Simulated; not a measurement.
**CsAlF₄: Field gradients at the nuclei**

The cell is a Materials Project structure (computed, not necessarily an observed phase), taken as it stands.

Space group P-62m (No. 189); a = 9.4362, c = 3.7067 Å, γ = 120.00°.

| site | Wyckoff | site symmetry | x | y | z |
| --- | --- | --- | --- | --- | --- |
| Cs | 3g | m2m | 0.0000 | 0.5698 | 0.5000 |
| Al | 3f | m2m | 0.2179 | 0.0000 | 0.0000 |
| F7 | 3g | m2m | 0.2101 | 0.0000 | 0.5000 |
| F9 | 6j | m.. | 0.4230 | 0.1581 | 0.0000 |
| F10 | 3f | m2m | 0.0000 | 0.8452 | 0.0000 |

One atom of each set is listed.

All values are calculated (DFT, PBE, plane waves and PAW, scalar-relativistic, 420 eV cutoff, Γ-centred 3×3×7 k-points, Fermi–Dirac smearing 0.02 eV), not measured.

Conventions: |V_zz| ≥ |V_yy| ≥ |V_xx|, η = (V_xx − V_yy)/V_zz, C_Q = eQV_zz/h.

¹³³Cs: I = 7/2, Q = -3.430 mb; Al-27: I = 5/2, Q = 146.6 mb. Q values from Pyykkö, Mol. Phys. 116, 1328 (2018).

| site | atoms | first shell | V_zz (10²¹ V/m²) | η | C_Q (MHz) |
| --- | --- | --- | --- | --- | --- |
| Cs | 3 | 13 F at 3.11–3.52 Å; also 2 Cs at 3.71 Å | 4.44 | 0.97 | -0.368 |
| Al | 3 | 6 F at 1.76–1.85 Å | 1.81 | 0.23 | 6.40 |
| F7 | 3 | 2 Al at 1.85 Å, angle 175° | 11.87 | 0.03 | – |
| F9 | 6 | 1 Al at 1.76 Å; also 4 Cs at 3.11–3.14 Å | 6.02 | 0.07 | – |
| F10 | 3 | 2 Al at 1.83 Å, angle 153°; also 2 Cs at 3.19 Å | 10.79 | 0.13 | – |

At F7 V_zz points along the line of its two bonds (within 1°). At F9 V_zz points along its bond to Al (within 1°). At F10 V_zz runs parallel to the line that joins its two neighbours (within 1°).

F has no stable isotope with a ground-state quadrupole moment in the table, so no C_Q is given.

The largest force is 0.3 eV/Å, so the atoms aren't at the calculated equilibrium and relaxing them would move these values. Without spin–orbit coupling (the program notes it for Cs) the gradients can shift by some per cent, and by up to a factor of two, as the program warns. Where η is near 1 the sign of V_zz means little.

The run behind this (18 atoms in its input) took 41 s of wall time on one thread of Arm Neoverse V2. Command: `dft run input.yaml --threads 1 --pin off --max-ram 2560MiB --backend cpu --events-out ev --progress --plain --runs-dir out`. The host was shared with other jobs. The program was a development build.
